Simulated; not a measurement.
YSb:

```
CELL_PARAMETERS angstrom
0.00000 3.09500 3.09500
3.09500 0.00000 3.09500
3.09500 3.09500 0.00000
ATOMIC_POSITIONS crystal
Sb 0.00000 0.00000 0.00000
Y 0.50000 0.50000 0.50000
```

Base run:

* Program: an electronic-structure code
* Functional: PBEsol
* Potentials or basis: built-in PAW
* Cutoff: 420 eV (not typed: the program's choice for these potentials)
* k mesh: 8 × 8 × 8
* Occupations: fermi-dirac, width 0.05 eV
* Spin: no spin polarisation

Its results: band gap on the k mesh none (metal or under the smearing width); pressure -2.1 GPa.

Problem. The run is repeated on the same cell with these changes: hubbard terms from none to Y d U = 4 eV; hubbard projectors from none to ortho-atomic (the default). What comes out?

Solution. Band gap on the k mesh none (metal or under the smearing width); pressure 3.4 GPa.

Caveats: spin-orbit coupling is left out, which moves the levels of the heavy elements; the PAW data sets come from PBE, with cores solved anew for the run's functional, which leaves a small shift of forces and pressure; U without spin polarisation on a metal has little footing (some runs); the U is typed as a test and isn't derived for this compound (some runs).

Wall times with 2 atoms in the input: PBEsol band structure, 4.2 s; PBEsol+U band structure, 5.1 s. They ran on 2 threads of Arm Neoverse V1. Launch command: `dft run input.yaml --threads 2 --pin off --max-ram 5632MiB --backend cpu --events-out ev --progress --plain --runs-dir out`. Each time covers all that its run computed. The hosts were shared, and the program was a development build.
